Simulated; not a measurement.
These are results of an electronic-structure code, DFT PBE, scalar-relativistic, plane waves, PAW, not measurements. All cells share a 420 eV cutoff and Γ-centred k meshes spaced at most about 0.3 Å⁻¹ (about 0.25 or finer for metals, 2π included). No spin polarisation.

Temperature and zero-point effects are left out.

Question: Order these relaxed structures of BiSb by energy, lowest first, with the energy over the lowest of them.
A.

```
Sb Bi
1.0
     0.00000    3.89438    3.89438
     3.89438    0.00000    3.89438
     3.89438    3.89438    0.00000
Sb Bi
2 2
Direct
  0.00000 0.00000 0.00000
  0.25000 0.25000 0.25000
  0.50000 0.50000 0.50000
  0.75000 0.75000 0.75000
```

B.

```
Sb Bi
1.0
     3.88871    0.00000    0.00000
     0.00000    3.88871    0.00000
     0.00000    0.00000    3.88871
Sb Bi
1 1
Cartesian
  0.0000 0.0000 0.0000
  1.9444 1.9444 1.9444
```

C.

```
Sb Bi
1.0
     7.30280    0.00000    0.00000
    -3.65140    6.32441    0.00000
     0.00000    0.00000    4.67711
Sb Bi
3 3
Direct
  0.00000 0.00000 0.00000
  0.33333 0.66667 0.50000
  0.66667 0.33333 0.50000
  0.50000 0.00000 0.00000
  0.50000 0.50000 0.00000
  0.00000 0.50000 0.00000
```

Answer: B (0 meV/atom), A (20 meV/atom), C (194 meV/atom). Forms: B caesium chloride type, Pm-3m; A NaTl (B32) type, Fd-3m; C CoSn type, P6/mmm. Counting Sb atoms around Bi (those within 1.25 times the shortest such distance or 1.15 times the sum of covalent radii; a plus sign parts nearer from farther groups): B has Bi 8; A has Bi 4+6; C has Bi 4+2. All come from invented guesses. The lowest form computed isn't among them: it has space group R3m (No. 160), 34.5 Å³/atom, is reached from a Materials Project cell and lies 184 meV/atom below the best shown. Even the lowest of the cells shown lies +0.18 eV/atom against the elements.

For metals, differences of a few meV/atom aren't resolved. Spin–orbit coupling, which can matter for Bi and Sb, is left out. Cells relaxed within their symmetry can be saddle points. Some types were kept out of the candidates beforehand, so the set may lack a known form.
